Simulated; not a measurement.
# Na2P3HO9: a single-point run

The task is a single point on Na2P3HO9 that gives the gradients at the nuclei.

Program: an electronic-structure code. Level of theory: DFT, PBE, plane-wave PAW, default files, scalar-relativistic. These are calculated values, not measurements.

### Step 1. The starting structure

Symmetry: P-1, No. 2, triclinic system. Conventional cell: a = 6.789 Å, b = 7.269 Å, c = 7.857 Å, α = 92.32°, β = 102.53°, γ = 90.00°. Na (site symmetry 1) has 6 O at 2.29 to 2.50 Å as nearest neighbours. Around Na (site symmetry 1) lie 6 O at 2.34 to 2.57 Å. H (site symmetry 1) is surrounded by 1 O at 1.06 Å. P (site symmetry 1) is surrounded by 4 O at 1.50 to 1.63 Å. Around P (site symmetry 1) lie 4 O at 1.49 to 1.59 Å. P (site symmetry 1) is surrounded by 4 O at 1.49 to 1.66 Å. Around O (site symmetry 1) lie 1 P at 1.50 Å. O (site symmetry 1) has 1 P at 1.49 Å as nearest neighbours. Only part of the 15 independent sites is listed.

As a file:

```
Na H P O
1.0
     6.78858    0.00000    0.00000
    -0.00042    7.26910    0.00000
    -1.70394   -0.31782    7.66307
Na H P O
4 2 6 18
Direct
  0.58493 0.64294 0.84539
  0.41507 0.35706 0.15461
  0.08791 0.65350 0.85323
  0.91209 0.34650 0.14677
  0.79639 0.97967 0.82162
  0.20361 0.02033 0.17838
  0.09544 0.16153 0.77763
  0.90456 0.83847 0.22237
  0.53666 0.16977 0.77601
  0.46334 0.83023 0.22399
  0.76687 0.36223 0.55221
  0.23313 0.63777 0.44779
  0.12484 0.31072 0.91887
  0.87516 0.68928 0.08113
  0.58516 0.31521 0.91897
  0.41484 0.68479 0.08103
  0.63976 0.98035 0.82085
  0.36024 0.01965 0.17915
  0.00905 0.97840 0.81138
  0.99095 0.02160 0.18862
  0.30526 0.11566 0.71585
  0.69474 0.88434 0.28415
  0.96522 0.23142 0.59552
  0.03478 0.76858 0.40448
  0.58976 0.22734 0.59798
  0.41024 0.77266 0.40202
  0.79393 0.52799 0.67389
  0.20607 0.47201 0.32611
  0.28428 0.62261 0.64063
  0.71572 0.37739 0.35937
```

### Step 2. The run

input.yaml reads:

```yaml
crystal:
  lattice:
    - [6.788579, 0.0, 0.0]
    - [-0.00042, 7.269104, 0.0]
    - [-1.703944, -0.317815, 7.663073]
  atoms:
    - { symbol: Na, position: [0.584931, 0.642941, 0.845393] }
    - { symbol: Na, position: [0.415069, 0.357059, 0.154607] }
    - { symbol: Na, position: [0.08791, 0.653501, 0.853234] }
    - { symbol: Na, position: [0.91209, 0.346499, 0.146766] }
    - { symbol: H, position: [0.796386, 0.979667, 0.821616] }
    - { symbol: H, position: [0.203614, 0.020333, 0.178384] }
    - { symbol: P, position: [0.095436, 0.161527, 0.777631] }
    - { symbol: P, position: [0.904564, 0.838473, 0.222369] }
    - { symbol: P, position: [0.536657, 0.169769, 0.776014] }
    - { symbol: P, position: [0.463343, 0.830231, 0.223986] }
    - { symbol: P, position: [0.766873, 0.36223, 0.552209] }
    - { symbol: P, position: [0.233127, 0.63777, 0.447791] }
    - { symbol: O, position: [0.124836, 0.310723, 0.918872] }
    - { symbol: O, position: [0.875164, 0.689277, 0.081128] }
    - { symbol: O, position: [0.585158, 0.315214, 0.918968] }
    - { symbol: O, position: [0.414842, 0.684786, 0.081032] }
    - { symbol: O, position: [0.639758, 0.980349, 0.820848] }
    - { symbol: O, position: [0.360242, 0.019651, 0.179152] }
    - { symbol: O, position: [0.009052, 0.978403, 0.811379] }
    - { symbol: O, position: [0.990948, 0.021597, 0.188621] }
    - { symbol: O, position: [0.305259, 0.115658, 0.715849] }
    - { symbol: O, position: [0.694741, 0.884342, 0.284151] }
    - { symbol: O, position: [0.965217, 0.231419, 0.595517] }
    - { symbol: O, position: [0.034783, 0.768581, 0.404483] }
    - { symbol: O, position: [0.589765, 0.227343, 0.597978] }
    - { symbol: O, position: [0.410235, 0.772657, 0.402022] }
    - { symbol: O, position: [0.793931, 0.527994, 0.673886] }
    - { symbol: O, position: [0.206069, 0.472006, 0.326114] }
    - { symbol: O, position: [0.284279, 0.622608, 0.640627] }
    - { symbol: O, position: [0.715721, 0.377392, 0.359373] }
kpoints:
  mp_grid: { grid: [3, 3, 3] }
scf:
  occupations: { method: fixed }
  max_iter: 100
hamiltonian:
  xc: pbe
  pseudopotentials: { kind: paw }
output:
  forces: true
  stress: true
  populations: true
  efg:
    quadrupole_moments_barn: { Na: 0.104, H: 0.00285783, O: -0.02558 }
    contact_densities: true
```

Command:

```console
> dft run input.yaml --threads 1 --pin off --max-ram 2560MiB --backend cpu --events-out ev --progress --plain --runs-dir out
```

**Question.** How will this run end, and is anything wrong with its input?

The program finished normally. Convergence says nothing about whether the input makes sense.

Fixed occupations are right only where a gap separates filled from empty bands at every k-point. This system has one (5.27 eV on the mesh), so they are sound here.

The occupations need no remedy; a run with other occupations serves as a check.

Two timed runs behind this (inputs of 30 atoms) took 38 s of wall time each, on one thread of Intel Xeon 6975P-C (Granite Rapids). The hosts were shared with other jobs. The program was a development build.
